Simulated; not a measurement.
How much do the gradients of AlN with Te replacing N depend on the method?

Cell: a supercell of AlN (wurtzite type, P6_3mc) built from a COD entry, with the ions relaxed around the defect (PBE).

Space group P3m1 (No. 156); a = 6.2260, c = 9.9620 Å, γ = 120.00°.

```
site  Wyckoff  site symmetry       x       y       z
 Al1       1a            3m.  0.0001  0.0001  0.9306
 Al2       1a            3m.  0.0001  0.0000  0.5070
 Al3       3d            .m.  0.0025  0.5013  0.9982
 Al4       3d            .m.  0.9928  0.4964  0.5050
 Al9       3d            .m.  0.1998  0.8004  0.2721
Al10       3d            .m.  0.1736  0.8266  0.7414
Al15       1c            3m.  0.6667  0.3334  0.2457
Al16       1c            3m.  0.6668  0.3334  0.7552
  Te       1a            3m.  0.0000  0.0000  0.1755
 N18       1a            3m.  0.0001  0.0001  0.7037
 N19       3d            .m.  0.9948  0.4974  0.1879
 N20       3d            .m.  0.9921  0.4961  0.6901
 N25       3d            .m.  0.1668  0.8333  0.4582
 N26       3d            .m.  0.1733  0.8269  0.9277
 N31       1c            3m.  0.6667  0.3334  0.4381
 N32       1c            3m.  0.6668  0.3334  0.9424
```

One atom of each set is listed.

First run. The numbers come from a DFT calculation (PBE, plane waves and PAW, scalar-relativistic, collinear spin, 420 eV cutoff, Γ-centred 4×4×2 k-points, Fermi–Dirac smearing 0.01 eV). Start moments as typed (μB): 1 on each Te, none on the rest.

```tsv
site	V_zz (10²¹ V/m²)	η	m (μB)
Al1	4.26	0.00	0.00
Al2	2.51	0.00	0.01
Al3	-0.64	0.27	0.00
Al4	-0.52	0.23	0.00
Al9	-0.37	0.59	0.02
Al10	-1.20	0.82	0.00
Al15	1.30	0.00	0.00
Te	10.31	0.00	0.00
N18	0.94	0.00	0.01
N19	-2.63	0.50	0.05
N20	-0.94	0.81	0.00
N25	-1.30	0.12	0.03
N26	-1.76	0.38	0.00
N32	-0.33	0.00	0.01
```

Second run. The same atoms and settings, except that the functional is r2SCAN and the cutoff is 500 eV.

Task: Given the first result, estimate the second.

Result: 

```csv
site,V_zz,η,change of V_zz,m (μB)
Al1,4.28,0.00,+0.02,0.00
Al2,2.49,0.00,-0.02,0.01
Al3,-0.63,0.27,+0.01,0.00
Al4,-0.51,0.32,+0.01,0.00
Al9,-0.38,0.52,-0.01,0.02
Al10,-1.20,0.79,0.00,0.00
Al15,1.32,0.00,+0.02,0.00
Te,9.98,0.00,-0.33,0.00
N18,0.99,0.00,+0.05,0.01
N19,-2.67,0.52,-0.04,0.06
N20,-0.98,0.80,-0.04,0.00
N25,-1.33,0.08,-0.03,0.03
N26,-1.83,0.36,-0.07,0.00
N32,-0.37,0.00,-0.04,0.01
```

The largest change of V_zz is on Te, from 10.31 to 9.98. In per cent, |V_zz| changes by -2 to +2 on Al, -3 on Te, +2 to +6 on N (all sites that start above 0.5). The table leaves out 2 of the 16 sites, with |V_zz| up to 0.48; their tensors move by 0.01 at most along any direction. The statements above cover all sites.

The defect repeats with the cell of 32 atoms, so it feels its images: sites between two images don't show the values beside a lone defect, and zeros or small values of η there can come from the images' arrangement. Al and N carry a gradient in the pure host already, so the values there aren't the defect's effect alone. Without spin–orbit coupling the gradients at and beside Te can be off by some per cent, at some sites by more. The run lost most of its start moments on Te; a state with other moments may lie lower.
For the first run: The centre was started off its lattice site, so that it could distort. With a gap of 0.5 eV on this mesh, small gradients can still move by 0.1 × 10²¹ V/m² or more as the k-mesh gets denser. The cell keeps the host's lattice, where the PBE pressure is 19 GPa.
For the second run: The program didn't check the stability of this electronic state in full, so a lower one may lie near. With these PAW files V_zz is typically within 2 to 3 % of all-electron values, but misses above 10 % occur on Al. The cell keeps the host's lattice, where the r2SCAN pressure is 15 GPa.

Run times: of two timed runs behind this (inputs of 32 atoms), the shorter took 3.5 min of wall time and the longer 5.5 min, on 4 threads of Arm Neoverse V2. Launch command: `dft run input.yaml --threads 4 --pin off --max-ram 8192MiB --backend cpu --events-out ev --progress --plain --runs-dir out`. The machines were shared, and the program was a development build.
